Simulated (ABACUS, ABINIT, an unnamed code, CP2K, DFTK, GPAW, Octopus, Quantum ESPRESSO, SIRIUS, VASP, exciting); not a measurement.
## PtSe2: programs and potentials compared

```xyz
3
Lattice="3.7240 0.0000 0.0000 -1.8620 3.2251 0.0000 0.0000 0.0000 5.0620" Properties=species:S:1:pos:R:3 pbc="T T T"
Pt    0.0000    0.0000    0.0000
Se    1.8620    1.0750    3.7965
Se    0.0000    2.1501    1.2655
```

Alike in all runs: task single point; functional PBE; k mesh 8 × 8 × 5; occupations fermi-dirac, width 0.05 eV; no spin polarisation; no spin-orbit coupling. Pressure is positive in compression and, in plane waves, holds the error of the finite cutoff, which the unnamed code's Pulay term estimates and takes out.

| program and potentials | plane-wave cutoff (eV) | notes | pressure (GPa) | largest force (eV/Å) |
| --- | --- | --- | --- | --- |
| exciting, all-electron LAPW+lo, shipped species files, valence relativity iora* | - | - | - | 0.618 |
| GPAW, GPAW PAW data sets (gpaw-data 1.2.1) | 600 | 9.33 valence electrons an atom on average | 7.38 | 0.625 |
| ABACUS, PseudoDojo NC SR 0.4.1 PBE standard, plane waves | 1184 | 16.67 valence electrons an atom on average | 7.23 | 0.597 |
| unnamed code, unnamed-code PAW (earlier soft set) | 420 | 16.67 valence electrons an atom on average; Pulay term of +0.04 GPa included | 7.30 | 0.592 |
| Octopus, pseudodojo_pbe (PseudoDojo 0.5, PBE) | - | 16.67 valence electrons an atom on average | - | 0.585 |
| SIRIUS, all-electron FP-LAPW, apw+lo standard | - | - | - | 0.582 |
| unnamed code, all-electron LAPW, scalar-relativistic | - | - | 7.32 | 0.590 |
| ABINIT, JTH PAW PBE v2.0 | 435 | 7.33 valence electrons an atom on average | 7.89 | 0.694 |
| VASP, PBE PAW files Pt, Se, 520 eV | 520 | 7.33 valence electrons an atom on average | 7.30 | 0.599 |
| Quantum ESPRESSO, SSSP 1.3 efficiency PBE | 748 | 9.33 valence electrons an atom on average | 7.09 | 0.586 |
| CP2K, POTENTIAL_UZH Pt GTH-PBE-q18, Se GTH-PBE-q6; TZVP-MOLOPT-PBE-GTH basis | - | atomic basis; 10 valence electrons an atom on average | 8.54 | 0.718 |
| DFTK, PseudoDojo SR PBE 0.4.1 standard (PBE) | 1170 | 16.67 valence electrons an atom on average | 7.23 | 0.589 |

Force on atom 2 (Se), eV/Å:

```csv
program and potentials,x,y,z
"exciting, all-electron LAPW+lo, shipped species files, valence relativity iora*",0.000,0.000,-0.618
"GPAW, GPAW PAW data sets (gpaw-data 1.2.1)",0.000,0.000,-0.625
"ABACUS, PseudoDojo NC SR 0.4.1 PBE standard, plane waves",0.000,0.000,-0.597
"unnamed code, unnamed-code PAW (earlier soft set)",0.000,0.000,-0.592
"Octopus, pseudodojo_pbe (PseudoDojo 0.5, PBE)",0.000,0.000,-0.585
"SIRIUS, all-electron FP-LAPW, apw+lo standard",0.000,0.000,-0.582
"unnamed code, all-electron LAPW, scalar-relativistic",0.000,0.000,-0.590
"ABINIT, JTH PAW PBE v2.0",0.000,0.000,-0.694
"VASP, PBE PAW files Pt, Se, 520 eV",0.000,0.000,-0.599
"Quantum ESPRESSO, SSSP 1.3 efficiency PBE",0.000,0.000,-0.586
"CP2K, POTENTIAL_UZH Pt GTH-PBE-q18, Se GTH-PBE-q6; TZVP-MOLOPT-PBE-GTH basis",0.000,0.000,-0.718
"DFTK, PseudoDojo SR PBE 0.4.1 standard (PBE)",0.000,0.000,-0.589
```

The pressure spans 7.09 (Quantum ESPRESSO, SSSP 1.3 efficiency PBE) to 8.54 GPa (CP2K, POTENTIAL_UZH Pt GTH-PBE-q18, Se GTH-PBE-q6; TZVP-MOLOPT-PBE-GTH basis), with all-electron results at 7.32. The atoms of the given cell lie far from their minimum at this level. Rows in atomic bases carry the error of their basis and grid, which can be large.

The functional is the same throughout but for its coding, so the spread measures potentials, basis and numerics; runs on potential files found faulty are left out.

Every run pushes selenium away from its platinum plane and towards the van der Waals gap, so the layer is too thin at this level and the Pt–Se bonds are compressed. The threefold axis leaves only this out-of-plane motion free. Because the covalent Pt–Se bonds are stiff, even a sizeable force probably means only a modest displacement. The positive pressure likewise favours expansion, as expected from PBE's tendency to underbind heavy-element solids and its lack of long-range dispersion, though a single pressure cannot separate in-plane from interlayer stress.

Most forces lie close to the all-electron values of 0.582, 0.590 and 0.618 eV/Å. ABINIT and CP2K stand out with both higher forces and higher pressures, which suggests a somewhat longer preferred Pt–Se bond. Valence count alone does not explain this: VASP treats as many electrons as ABINIT, yet gives 0.599 against 0.694 eV/Å. The construction of the data sets or basis convergence is a likelier source. Agreement between codes here does not establish PBE's accuracy for the interlayer spacing.

Timing (inputs of 3 atoms): PBE single point in the unnamed code (2 runs), 3 to 37 s each on 1 to 2 threads. Each time covers all that its run computed. The hosts were shared with other jobs. The unnamed code was a development build. The version of Quantum ESPRESSO was 7.5.
